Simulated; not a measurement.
A 3-atom cell of BaO2 (I4/mmm) from a materials database, relaxed with r2SCAN. The symmetry is I4/mmm (No. 139, tetragonal); conventional cell a = 3.810 Å, c = 6.856 Å, 16.59 Å³ an atom. Ba is surrounded by 10 O at 2.69–2.79 Å; O is surrounded by 1 O at 1.48 Å and 5 Ba at 2.69–2.79 Å.

```yaml
crystal:
  lattice:
    - [-1.90521, 1.90521, 3.42808]
    - [1.90521, -1.90521, 3.42808]
    - [1.90521, 1.90521, -3.42808]
  atoms:
    - { symbol: Ba, position: [0.00000, 0.00000, 0.00000] }
    - { symbol: O, position: [0.39205, 0.39205, 0.00000] }
    - { symbol: O, position: [0.60795, 0.60795, 0.00000] }
```

4 runs of a plane-wave code on this cell differ in the functional (and in the settings that go with it). Levels are in eV from each run's valence top; v1 is the last filled band, c1 the first empty one.

Run A, mean stress -0.9 GPa (compression positive):

| point | v2 | v1 | c1 | c2 |
| --- | --- | --- | --- | --- |
| Γ | -1.14 | -1.14 | 4.99 | 6.38 |
| X | -2.23 | -0.26 | 7.38 | 8.02 |
| P | -1.19 | -1.19 | 5.77 | 8.17 |
| N | -0.48 | -0.38 | 5.15 | 6.83 |
| M | 0.00 | 0.00 | 3.82 | 6.67 |
| S | -0.29 | -0.21 | 6.21 | 6.64 |

Run B, mean stress -6.1 GPa (compression positive):

| point | v2 | v1 | c1 | c2 |
| --- | --- | --- | --- | --- |
| Γ | -1.13 | -1.13 | 3.19 | 4.45 |
| X | -2.27 | -0.26 | 4.66 | 6.24 |
| P | -1.22 | -1.22 | 3.43 | 6.34 |
| N | -0.49 | -0.37 | 3.03 | 4.90 |
| M | 0.00 | 0.00 | 2.06 | 4.15 |
| S | -0.30 | -0.20 | 4.31 | 4.38 |

Run C, mean stress -0.8 GPa (compression positive):

| point | v2 | v1 | c1 | c2 |
| --- | --- | --- | --- | --- |
| Γ | -1.11 | -1.11 | 4.71 | 6.29 |
| X | -2.20 | -0.26 | 6.81 | 7.77 |
| P | -1.17 | -1.17 | 5.34 | 7.92 |
| N | -0.47 | -0.37 | 4.79 | 6.53 |
| M | 0.00 | 0.00 | 3.55 | 6.15 |
| S | -0.29 | -0.20 | 5.93 | 6.23 |

Run D, mean stress +1.8 GPa (compression positive):

| point | v2 | v1 | c1 | c2 |
| --- | --- | --- | --- | --- |
| Γ | -1.10 | -1.10 | 3.37 | 4.73 |
| X | -2.19 | -0.26 | 4.83 | 6.33 |
| P | -1.17 | -1.17 | 3.59 | 6.45 |
| N | -0.47 | -0.36 | 3.18 | 5.04 |
| M | 0.00 | 0.00 | 2.27 | 4.31 |
| S | -0.29 | -0.20 | 4.47 | 4.55 |

Question: Match the runs to LDA, PBE, r2SCANh, HSE06.

Answer: A is HSE06, B is LDA, C is r2SCANh, D is PBE. In order of the gap: LDA 2.06, PBE 2.27, r2SCANh 3.55, HSE06 3.82 eV.

No spin polarisation and no zero-point or thermal motion.

Spin-orbit coupling is left out.

The program warns that its thresholds are loose for a hybrid's stress.

The meshes of the hybrids are coarse, so their gaps aren't converged to the digits shown.

Wall time of the runs with 3 atoms in the input: LDA single point, 4.7 s; PBE band structure, 6 s; PBE relaxation, 18 s; r2SCAN relaxation, 39 s; HSE06 single point, 2.5 min; r2SCANh single point, 3.2 min. They ran on 2 threads of Arm Neoverse N1. Launch command: `dft run input.yaml --threads 2 --pin off --max-ram 2211MiB --backend cpu --events-out ev --progress --plain --runs-dir out`. Each time covers all that its run computed. The hosts were shared, and the program was a development build.
